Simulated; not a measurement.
Eu3Mg8Bi8: frames of a relaxation, V_Eu, charge +0, atoms relaxed at the host's cell

Computed with a plane-wave PAW code (scalar-relativistic, PAW set soft_2): PBE, collinear spin, 420 eV cutoff, k-mesh 3×3×3.

Positions in Å and forces in eV/Å; free energies count from the last frame.

```
19
Lattice="0.000 0.000 -7.849 4.836 -8.377 0.000 -9.673 0.000 0.000" Properties=species:S:1:pos:R:3:forces:R:3 pbc="T T T" step=1 dE=0.197eV
Eu    2.418   -4.188   -7.849   -0.044   -0.073    0.020
Eu   -4.836    0.000   -7.849   -0.058    0.044   -0.001
Eu   -2.418   -4.188   -7.849    0.065    0.029    0.022
Mg    0.006   -2.667   -2.840   -0.167   -0.188   -0.154
Mg    2.468   -7.001   -2.806   -0.042    0.166   -0.261
Mg   -4.836   -2.792   -2.914   -0.112   -0.003    0.063
Mg   -2.475   -6.879   -2.885    0.112   -0.370   -0.086
Mg   -2.384   -1.431   -4.990    0.015    0.035    0.161
Mg    0.000   -5.584   -4.935    0.132    0.014   -0.020
Mg   -7.169   -1.440   -5.013   -0.369    0.213    0.321
Mg   -4.905   -5.617   -5.008    0.260   -0.047    0.184
Bi    0.026   -2.783   -5.914    0.020   -0.065   -0.067
Bi    2.440   -7.040   -5.876   -0.216    0.158   -0.212
Bi   -4.836   -2.792   -5.914    0.228   -0.193   -0.436
Bi   -2.379   -7.000   -5.886   -0.194    0.096   -0.136
Bi   -2.490   -1.341   -1.963    0.194   -0.372    0.218
Bi    0.000   -5.584   -1.934    0.020    0.171    0.308
Bi   -7.280   -1.415   -1.919    0.256    0.315    0.021
Bi   -4.830   -5.566   -1.905   -0.102    0.069    0.056
```

```
19
Lattice="0.000 0.000 -7.849 4.836 -8.377 0.000 -9.673 0.000 0.000" Properties=species:S:1:pos:R:3:forces:R:3 pbc="T T T" step=2 dE=0.022eV
Eu    2.409   -4.182   -7.851    0.043    0.025    0.005
Eu   -4.845    0.017   -7.844    0.046   -0.031    0.015
Eu   -2.399   -4.201   -7.842   -0.049    0.025    0.015
Mg    0.026   -2.728   -2.880   -0.010   -0.058   -0.089
Mg    2.438   -7.004   -2.884   -0.013   -0.011   -0.058
Mg   -4.854   -2.790   -2.912    0.040   -0.025   -0.038
Mg   -2.432   -6.970   -2.912    0.004    0.026   -0.040
Mg   -2.389   -1.391   -4.943   -0.034    0.011    0.051
Mg    0.003   -5.582   -4.920   -0.022    0.016    0.017
Mg   -7.250   -1.384   -4.940   -0.014    0.004    0.033
Mg   -4.855   -5.624   -4.962    0.006    0.047    0.109
Bi    0.009   -2.793   -5.938    0.022    0.057    0.063
Bi    2.404   -6.972   -5.957    0.032   -0.095    0.104
Bi   -4.826   -2.808   -6.005   -0.009    0.058    0.065
Bi   -2.430   -6.970   -5.943    0.033   -0.074    0.038
Bi   -2.418   -1.430   -1.887   -0.025    0.151   -0.081
Bi    0.002   -5.560   -1.846    0.033   -0.054   -0.087
Bi   -7.239   -1.357   -1.886   -0.056   -0.050   -0.062
Bi   -4.835   -5.584   -1.896   -0.026   -0.021   -0.060
```

```
19
Lattice="0.000 0.000 -7.849 4.836 -8.377 0.000 -9.673 0.000 0.000" Properties=species:S:1:pos:R:3:forces:R:3 pbc="T T T" step=4 dE=0.000eV
Eu    2.421   -4.184   -7.844    0.000    0.000    0.000
Eu   -4.834    0.004   -7.844    0.000    0.000    0.000
Eu   -2.415   -4.184   -7.844   -0.001    0.000    0.000
Mg    0.003   -2.775   -2.925    0.000   -0.001   -0.001
Mg    2.431   -6.983   -2.924    0.000    0.001   -0.001
Mg   -4.834   -2.789   -2.899    0.000    0.000    0.001
Mg   -2.426   -6.982   -2.925    0.001    0.000   -0.001
Mg   -2.406   -1.386   -4.915   -0.001    0.000    0.001
Mg    0.002   -5.579   -4.941    0.000    0.000   -0.001
Mg   -7.262   -1.386   -4.915    0.000   -0.001    0.001
Mg   -4.834   -5.593   -4.915    0.000    0.001    0.001
Bi    0.003   -2.771   -5.944    0.001   -0.001    0.001
Bi    2.434   -6.984   -5.944   -0.001    0.001    0.000
Bi   -4.834   -2.789   -5.977    0.000    0.000    0.000
Bi   -2.429   -6.984   -5.944    0.001    0.000    0.000
Bi   -2.403   -1.385   -1.895    0.000    0.000   -0.001
Bi    0.002   -5.580   -1.863    0.000    0.000    0.000
Bi   -7.265   -1.384   -1.896    0.001   -0.001    0.000
Bi   -4.834   -5.597   -1.895    0.000    0.001   -0.001
```

Caveats: 4f shell without a U, which puts 4f levels too near the Fermi level; open f or d shells may hold a state above the lowest.

Wall time of the runs: PBE cell relaxation (5 atoms), 25 s; PBE single point (20 atoms), 34 s; PBE relaxation (19 atoms), 5.8 min. They ran on 8 threads of Arm Neoverse V2. Launch command: `dft run input.yaml --threads 8 --pin off --max-ram 14336MiB --backend cpu --events-out ev --progress --plain --runs-dir out`. The times give a sense of scale, and aren't a controlled comparison. The machines were shared with other jobs. The program was a development build.
